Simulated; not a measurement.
Method: DFT PBE, scalar-relativistic, plane waves, PAW. All cells share a 420 eV cutoff and Γ-centred k meshes spaced at most about 0.3 Å⁻¹ (about 0.25 or finer for metals, 2π included). No spin polarisation.

These are static total energies at zero pressure.

Question: Which of these relaxed structures of NbP2 is the lowest in energy?
A.

```xyz
3
Lattice="0.0000 3.0151 3.0151 3.0151 0.0000 3.0151 3.0151 3.0151 0.0000" Properties=species:S:1:pos:R:3 pbc="T T T"
Nb    0.0000    0.0000    0.0000
P     1.5076    1.5076    1.5076
P     4.5227    4.5227    4.5227
```

B.

```xyz
3
Lattice="4.1631 0.0000 0.0000 -2.0816 3.6054 0.0000 0.0000 0.0000 2.9718" Properties=species:S:1:pos:R:3 pbc="T T T"
Nb    0.0000    0.0000    0.0000
P     2.0816    1.2018    1.4859
P     0.0000    2.4036    1.4859
```

Answer: A. The other, B, lies 121 meV/atom higher. Forms: A fluorite type, Fm-3m; B P6/mmm. Counting P atoms around Nb (those within 1.25 times the shortest such distance or 1.15 times the sum of covalent radii): A has Nb 8; B has Nb 12. B holds P–P nets (shortest 2.40 Å); in A the shortest P–P distance is 3.02 Å. Both come from invented guesses. The lowest form computed isn't among them: it has space group C2/m (No. 12), 16.1 Å³/atom, is reached from a Materials Project cell and lies 0.69 eV/atom below the best shown.

Cells relaxed within their symmetry can be saddle points. Some candidate types were left out of the draw beforehand, so a known form may be missing.
